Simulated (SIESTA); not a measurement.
InTe:

```xyz
2
Lattice="0.0000 3.0800 3.0800 3.0800 0.0000 3.0800 3.0800 3.0800 0.0000" Properties=species:S:1:pos:R:3 pbc="T T T"
Te    3.0800    3.0800    3.0800
In    0.0000    0.0000    0.0000
```

Base run:

* Program: SIESTA 5.4.2
* Functional: PBE
* Potentials or basis: PseudoDojo 0.4 standard (PBE files)
* Basis: DZP (energy shift 0.003 Ry; two zetas on semicore shells)
* Grid cutoff: 500 Ry
* Energy shift: 0.003 Ry
* k mesh: 8 × 8 × 8
* Occupations: fermi-dirac, width 0.05 eV
* Spin: no spin polarisation

Its results: band gap on the k mesh none (metal or under the smearing width); pressure 3.9 GPa.

The run is repeated on the same cell with these changes: functional from PBE to AM05; potentials or basis from PseudoDojo 0.4 standard (PBE files) to PseudoDojo 0.4 standard (PBEsol files). What comes out?

Band gap on the k mesh none (metal or under the smearing width); pressure 1.3 GPa.

Caveats: the basis of atomic orbitals isn't converged, which shifts pressures, moduli and gaps; the potentials were made for another functional, which shifts forces and pressure (some runs); spin-orbit coupling is left out, which moves the levels of the heavy elements (some runs).

Wall-clock times with 2 atoms in the input: PBE single point, 34 s on one thread of Arm Neoverse V2; AM05 band structure, 76 s on one thread of Arm Neoverse N1. Launch command of the longer: `siesta InTe.fdf > InTe.out 2>&1`. Each time covers all that its run computed. The hosts were shared with other jobs.
